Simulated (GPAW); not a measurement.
# CrN (P4/nmm) in GPAW: reference runs

Aim: a first look at CrN with PBEsol, on the cell as given.

Everything below comes from runs of GPAW 26.7.0. Logs are shortened: lines on timing, memory, paths and dates and some standing lists are left out, and cuts for length are marked. The log counts tension as positive stress, the text compression.

## (1) The structure

The structure is tetragonal, space group P4/nmm (No. 129). The conventional cell has a = 2.932 Å, b = 2.932 Å, c = 4.135 Å, α = 90.00°, β = 90.00°, γ = 90.00°. Cr (site symmetry 4mm) has 6 N at 2.05 to 2.09 Å as nearest neighbours. Around N (site symmetry 4mm) lie 6 Cr at 2.05 to 2.09 Å.

The cell is a database's computed one.

## (2) Single point, PBEsol, collinear spin, ferromagnetic start

The input, run.py:

```python
from ase import Atoms
from ase.dft.bandgap import bandgap
from ase.io import write
from ase.units import GPa
from gpaw import GPAW, PW, setup_paths

setup_paths.insert(0, '.')

atoms = Atoms(['Cr', 'Cr', 'N', 'N'],
              cell=[[2.9323028812, 0.0, 0.0],
                    [0.0, 2.9323028812, 0.0],
                    [0.0, 0.0, 4.134653]],
              scaled_positions=[[0.5, 0.0, 0.26988],
                                [0.0, 0.5, 0.73012],
                                [0.0, 0.5, 0.234995],
                                [0.5, 0.0, 0.765005]],
              pbc=True)
atoms.set_initial_magnetic_moments([3.0, 3.0, 0.0, 0.0])

calc = GPAW(mode=PW(800),
            xc='PBEsol',
            kpts={'size': (9, 9, 7), 'gamma': True},
            occupations={'name': 'fermi-dirac', 'width': 0.05},
            nbands=25,
            convergence={'density': 1e-05, 'energy': 1e-05},
            maxiter=150,
            txt='gpaw.txt')
atoms.calc = calc
energy = atoms.get_potential_energy()
forces = atoms.get_forces()
stress = atoms.get_stress()
calc.write('gs.gpw')
write('result.traj', atoms)
print(f'Energy: {energy:.6f} eV')
print('Forces (eV/A):')
print(forces.round(4))
print('Stress (GPa):', (stress / GPa).round(3))
print('Moments:', calc.get_magnetic_moments().round(3))
print('Fermi level:', round(calc.get_fermi_level(), 4), 'eV')
print(f'Gap: {bandgap(calc)[0]:.4f} eV, direct: {bandgap(calc, direct=True)[0]:.4f} eV')
```

Potentials or basis: PAW data sets generated in the run's folder for this functional, pw.

Command:

```sh
$ gpaw-setup -f PBEsol Cr N
$ OMP_NUM_THREADS=1 python run.py
```

gpaw.txt:

```text
__  _  _
 | _ |_)|_||  |
 |__||  | ||/\| - 26.7.0

Input parameters:
  mode=PW(ecut=800.0),
  convergence={'density': 1e-05, 'energy': 1e-05},
  kpts=MonkhorstPack(size=(9, 9, 7), gamma=True),
  maxiter=150,
  nbands=25,
  occupations=Occupations(name='fermi-dirac', width=0.05),
  xc=XC(name='PBEsol')

Diagonalizing LCAO Hamiltonian
Converting LCAO to pw mode
   .------.
  /|      |
 *Cr      |
 | | N    |
 | |      |
 |N.------.
 |/  Cr  /
 *------*

Atoms  # Å, Bohr magnetons
|   | symbol |        x |        y |        z |    initial magnetic moments |
|---|--------|----------|----------|----------|-----------------------------|
| 0 |     Cr | 1.466151 | 0.000000 | 1.115860 | ( 0.0000,  0.0000,  3.0000) |
| 1 |     Cr | 0.000000 | 1.466151 | 3.018793 | ( 0.0000,  0.0000,  3.0000) |
| 2 |      N | 0.000000 | 1.466151 | 0.971623 | ( 0.0000,  0.0000,  0.0000) |
| 3 |      N | 1.466151 | 0.000000 | 3.163030 | ( 0.0000,  0.0000,  0.0000) |

Unit cell  # Å
| periodic |        x |        y |        z |  lengths |    angles |
|----------|----------|----------|----------|----------|-----------|
|      yes | 2.932303 | 0.000000 | 0.000000 | 2.932303 | 90.000000 |
|      yes | 0.000000 | 2.932303 | 0.000000 | 2.932303 | 90.000000 |
|      yes | 0.000000 | 0.000000 | 4.134653 | 4.134653 | 90.000000 |

Number of symmetries: 8
Symmetry operations  # r_c * U_cc + t_c -> r_c
|   | kind |            matrix            |
|---|------|------------------------------|
| 0 |  E   |  1, 0, 0,  0, 1, 0,  0, 0, 1 |
| 1 |  σ   |  1, 0, 0,  0,-1, 0,  0, 0, 1 |
| 2 |  C2  |  0, 1, 0,  1, 0, 0,  0, 0,-1 |
| 3 |  S4  |  0, 1, 0, -1, 0, 0,  0, 0,-1 |
| 4 |  S4  |  0,-1, 0,  1, 0, 0,  0, 0,-1 |
| 5 |  C2  |  0,-1, 0, -1, 0, 0,  0, 0,-1 |
| 6 |  σ   | -1, 0, 0,  0, 1, 0,  0, 0, 1 |
| 7 |  C2  | -1, 0, 0,  0,-1, 0,  0, 0, 1 |

BZ-sampling:
  Number of BZ points: 567
  Number of IBZ points: 60

  Monkhorst-Pack size: [9, 9, 7]
  Monkhorst-Pack shift: [0, 0, 0]

K-points  # in reciprocal-cell coordinates
|     |                                coordinates |     weight |
|-----|--------------------------------------------|------------|
|   0 | (  0.00000000,   0.00000000,   0.00000000) | 0.00176367 |
|   1 | (  0.00000000,   0.00000000,   0.14285714) | 0.00352734 |
|   2 | (  0.00000000,   0.00000000,   0.28571429) | 0.00352734 |
|   3 | (  0.00000000,   0.00000000,   0.42857143) | 0.00352734 |
|   4 | (  0.11111111,   0.00000000,   0.00000000) | 0.00705467 |
|   5 | (  0.11111111,   0.00000000,   0.14285714) | 0.01410935 |
|   6 | (  0.11111111,   0.00000000,   0.28571429) | 0.01410935 |
|   7 | (  0.11111111,   0.00000000,   0.42857143) | 0.01410935 |
|   8 | (  0.11111111,   0.11111111,   0.00000000) | 0.00705467 |
|   9 | (  0.11111111,   0.11111111,   0.14285714) | 0.01410935 |
| ... |                                            |            |
|  59 | (  0.44444444,   0.44444444,   0.42857143) | 0.01410935 |

Plane wave coefficients: 1859
Cutoff: 800.0 eV

Spin-components: 2 (collinear spins)
Bands:           25
Projectors:      22
Spin-degeneracy: 1
Datatype:        complex128

Parallelization:
  kpt:    1
  domain: 1
  band:   1

Density:
  Valence electrons: 22.0
  Components: 2
  Grid points: [20 20 27]
  Charge: 0.0  # |e|

Potential:
  Grid points: [20 20 27]

species:
  Cr:
    name:    Chromium
    Z:       24.0
    valence: 6
    core:    18
    charge:  0.0  # [|e|]
    compensation charges:
      type: gauss
      rc: 0.35  # [Å]
      lmax: 2
    cutoffs:
      filter: 2.14  # [Å]
      core: 3.04  # [Å]
    projectors
    | kind |    occ | energy [eV] | rcut [Å] |
    |------|--------|-------------|----------|
    |   4s |  1.000 |      -4.015 |    1.164 |
    |   4p |  0.000 |      -0.955 |    1.217 |
    |   3d |  5.000 |      -2.928 |    1.111 |
    |    s |        |      23.196 |    1.164 |
    |    p |        |      26.257 |    1.217 |
    |    d |        |      24.283 |    1.111 |

    Using partial waves for Cr as LCAO basis

  N:
    name:    Nitrogen
    Z:       7.0
    valence: 5
    core:    2
    charge:  0.0  # [|e|]
    compensation charges:
      type: gauss
      rc: 0.18  # [Å]
      lmax: 2
    cutoffs:
      filter: 1.11  # [Å]
      core: 0.96  # [Å]
    projectors
    | kind |    occ | energy [eV] | rcut [Å] |
    |------|--------|-------------|----------|
    |   2s |  2.000 |     -18.455 |    0.603 |
    |   2p |  3.000 |      -7.035 |    0.529 |
    |    s |        |       8.756 |    0.603 |
    |    p |        |      20.177 |    0.529 |
    |    d |        |       0.000 |    0.577 |

    Using partial waves for N as LCAO basis

Reference energy: -60058.188402  # eV

eigensolver:
  PPCG
  Converge bands: occupied
  niter=2

density mixing:
  MSR1-Mixer
  Pratt-step length: 0.05
  Maximum mixing coefficient: 0.75
  Old densities: 10
  SVD Regularization: 0.005
  Good broyden scale: 1.0
  Trust region scale: 1.0
  Backstep threshold: 4.0
  History deletion threshold: 6.0
  Fourier metric: weight=20.0, sigma=0.015

occupation numbers:
  Fermi-Dirac:
    width: 0.0500  # eV

poisson solver:
  ecut: 6400.0  # eV

xc functional:
  name: PBEsol with 2 nearest neighbor stencil

convergence criteria:
- Maximum integral of absolute [dens]ity change: 1e-05 electrons / valence electron
- Maximum [total energy] change in last 3 cyles: 1e-05 eV / valence electron
- Maximum integral of absolute [eigenst]ate change: 4e-08 eV^2 / valence electron
maximum number of iterations: 150

SCF iterations
|iter     | |      energy | eigst |  dens |  magmom |
|---------|-|-------------|-------|-------|---------|
|iter:   1| |  -40.167015 | +0.04 |       |  +5.9769|
|iter:   2| |  -39.600688 | -1.76 | -0.65 |  +5.8904|
|iter:   3| |  -38.975070 | -1.40 | -0.71 |  +5.3960|
|iter:   4| |  -39.047969 | -2.49 | -1.00 |  +5.0924|
|iter:   5| |  -39.141407 | -2.45 | -1.19 |  +4.6015|
|iter:   6| |  -39.156554 | -3.00 | -1.69 |  +4.3973|
|iter:   7| |  -39.157296 | -4.07 | -2.47 |  +4.3881|
|iter:   8| |  -39.157539 | -4.46 | -2.70 |  +4.4184|
|iter:   9| |  -39.157583 | -5.10 | -2.90 |  +4.4413|
|iter:  10| |  -39.157605c| -5.82 | -3.14 |  +4.4562|
|iter:  11| |  -39.157609c| -6.51 | -3.59 |  +4.4618|
|iter:  12| |  -39.157610c| -6.89 | -4.01 |  +4.4628|
|iter:  13| |  -39.157610c| -8.02c| -4.75 |  +4.4625|
|iter:  14| |  -39.157610c| -8.50c| -5.22c|  +4.4624|

Converged in 14 steps
Energy contributions relative to reference atoms: (reference = -60058.188402)

Energy contributions:
  Kinetic:         -12.958052
  Coulomb:           1.549589
  Zero:              0.653415
  External:          0.000000
  Xc:              -28.385227
  Entropy:          -0.034669
  Spinorbit:         0.000000
  ----------------------------
  Free energy:     -39.174944
  Extrapolated:    -39.157610

dipole moment: (-14.476526, -14.476526, 0.000046)  # |e|*Ang

Total magnetic moment: (0.000000, 0.000000, 4.462376)

Local magnetic moments
|        x |        y |         z |
|----------|----------|-----------|
| 0.000000 | 0.000000 |  2.141518 |  # Cr   0
| 0.000000 | 0.000000 |  2.141518 |  # Cr   1
| 0.000000 | 0.000000 | -0.028856 |  # N    2
| 0.000000 | 0.000000 | -0.028856 |  # N    3

Fermi level: 11.387
Eigenvalues  # (at kpt = [0.000, 0.000, 0.000])
| band index |      eig [eV] | occ [0-1] |      eig [eV] | occ [0-1] |
|------------|---------------|-----------|---------------|-----------|
|          0 |        -6.103 |     1.000 |        -5.992 |     1.000 |
|        ... |               |           |               |           |
|          7 |         9.030 |     1.000 |         9.722 |     1.000 |
|          8 |         9.030 |     1.000 |         9.734 |     1.000 |
|          9 |         9.665 |     1.000 |        11.109 |     0.996 |
|         10 |         9.665 |     1.000 |        11.109 |     0.996 |
|         11 |         9.750 |     1.000 |        11.275 |     0.903 |
|         12 |        10.031 |     1.000 |        11.624 |     0.009 |
|         13 |        10.118 |     1.000 |        11.740 |     0.001 |
|         14 |        10.869 |     1.000 |        12.539 |     0.000 |
|         15 |        11.300 |     0.849 |        13.662 |     0.000 |
|         16 |        11.300 |     0.849 |        13.662 |     0.000 |
|         17 |        12.760 |     0.000 |        14.354 |     0.000 |
|         18 |        16.963 |     0.000 |        17.448 |     0.000 |
|         19 |        20.388 |     0.000 |        21.373 |     0.000 |
|         20 |        21.639 |     0.000 |        23.138 |     0.000 |
|         21 |        21.671 |     0.000 |        23.250 |     0.000 |
|        ... |               |           |               |           |
|         24 |        21.678 |     0.000 |        23.324 |     0.000 |

No gap
No difference between direct/indirect transitions

Forces  # eV/Ang
|       x |       y |        z |
|---------|---------|----------|
| 0.00000 | 0.00000 | -0.21344 |  # Cr   0
| 0.00000 | 0.00000 |  0.21344 |  # Cr   1
| 0.00000 | 0.00000 |  0.27498 |  # N    2
| 0.00000 | 0.00000 | -0.27498 |  # N    3

Stress tensor  # eV/Ang^3
|        x |        y |        z |
|----------|----------|----------|
| 0.070144 | 0.000000 | 0.000000 |
| 0.000000 | 0.070144 | 0.000000 |
| 0.000000 | 0.000000 | 0.065434 |

# Writing to gs.gpw (mode='')
```

It took 1.7 min on 1 thread of Arm Neoverse V2, shared host; peak memory 0.26 GiB.

Results:

```yaml
Free_energy: -39.1749 eV
Pressure: -11.0 GPa
Largest_force: 0.275 eV/Å
Band_gap_on_the_k_mesh: none (metal or under the smearing width)
Net_moment: 4.46 μB per cell
Site_moments: Cr +2.14; N -0.03 μB
```

Forces on the atoms (eV/Å):
```
Cr   0.000  0.000 -0.213
Cr   0.000  0.000  0.213
N    0.000  0.000  0.275
N    0.000  0.000 -0.275
```

Stress tensor (GPa, compression positive):
```
-11.24   0.00   0.00
  0.00 -11.24   0.00
  0.00   0.00 -10.48
```

Levels at points of the mesh, in eV from the Fermi level:
Spin up:
| k point | band 10 | band 11 | band 12 | band 13 | band 14 | band 15 | band 16 | band 17 |
| --- | --- | --- | --- | --- | --- | --- | --- | --- |
| (0.00, 0.00, 0.00) | -1.72 | -1.72 | -1.64 | -1.36 | -1.27 | -0.52 | -0.09 | -0.09 |
Spin down:
| k point | band 5 | band 6 | band 7 | band 8 | band 9 | band 10 | band 11 | band 12 | band 13 | band 14 |
| --- | --- | --- | --- | --- | --- | --- | --- | --- | --- | --- |
| (0.00, 0.00, 0.00) | -3.21 | -2.37 | -1.66 | -1.66 | -1.65 | -0.28 | -0.28 | -0.11 | 0.24 | 0.35 |

Caveat: only a ferromagnetic start was run, and an antiferromagnetic order may lie lower in energy. With open d or f shells a metallic result of PBEsol can be an artefact of self-interaction; +U or a hybrid may open a gap.
